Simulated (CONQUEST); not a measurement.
**GaAs under changes of volume**

One of the cells (22.590 Å³/atom); the others are scaled copies at fixed shape and fractional positions:

```
As Ga
1.0
     3.99777    0.00000    0.00000
     0.00000    3.99777    0.00000
     0.00000    0.00000    5.65370
As Ga
2 2
Cartesian
  0.0000 1.9989 1.4134
  1.9989 0.0000 4.2403
  0.0000 0.0000 0.0000
  1.9989 1.9989 2.8268
```

| Item | Value |
| --- | --- |
| Program | CONQUEST 1.3 |
| Functional | LDA |
| Potentials or basis | PseudoDojo NC LDA, DZP, grid of 40 × 40 × 60 points |
| k mesh | 7 × 7 × 5 |
| Occupations | fermi-dirac, width 0.05 eV |
| Spin | no spin polarisation |

| volume (Å³/atom) | energy over the lowest point (meV/atom) | pressure (GPa) | gap on the mesh (eV) |
| --- | --- | --- | --- |
| 21.234 | ? | ? | ? |
| 21.686 | 2.30 | 1.6 | 0.66 |
| 22.138 | 0.00 | 0.1 | 0.48 |
| 22.590 | 1.51 | -1.2 | 0.32 |
| 23.041 | 6.79 | -2.6 | 0.17 |
| 23.493 | 15.90 | -3.8 | none |
| 23.945 | 27.98 | -4.8 | none |

Problem. What does the run at 21.234 Å³/atom give?

Solution. Energy over the lowest point 9.39 meV/atom; pressure 3.6 GPa; gap on the mesh 0.84 eV.

Worked out: A Birch-Murnaghan fit of order 3 (a polynomial in V^(-2/3)) to the other rows has its minimum at 22.18 Å³/atom with B0 = V·E''(V) = 69 GPa (rough, since the energies scatter). It gives 8.94 meV/atom at 21.234 Å³/atom, against the run's 9.39, and -dE/dV = 3.1 GPa, against 3.6.

Energies are extrapolated to zero smearing.

Caveats: the basis of atomic orbitals isn't converged, which shifts pressures, moduli and gaps; the run breaks the cell's symmetry a little; an odd mesh through Γ misses points on the zone boundary, where band edges often lie (some runs). Spin-orbit coupling on As, Ga is left out.

A gap of «none» marks a metal or a gap under the smearing width.

Time and hardware: 7 timed runs behind this (LDA equation of state) took 43 to 51 s of wall time each (median 45 s), on one thread of Intel Xeon Platinum 8581C (Emerald Rapids). Launch command: `Conquest`. The hosts were shared with other jobs.
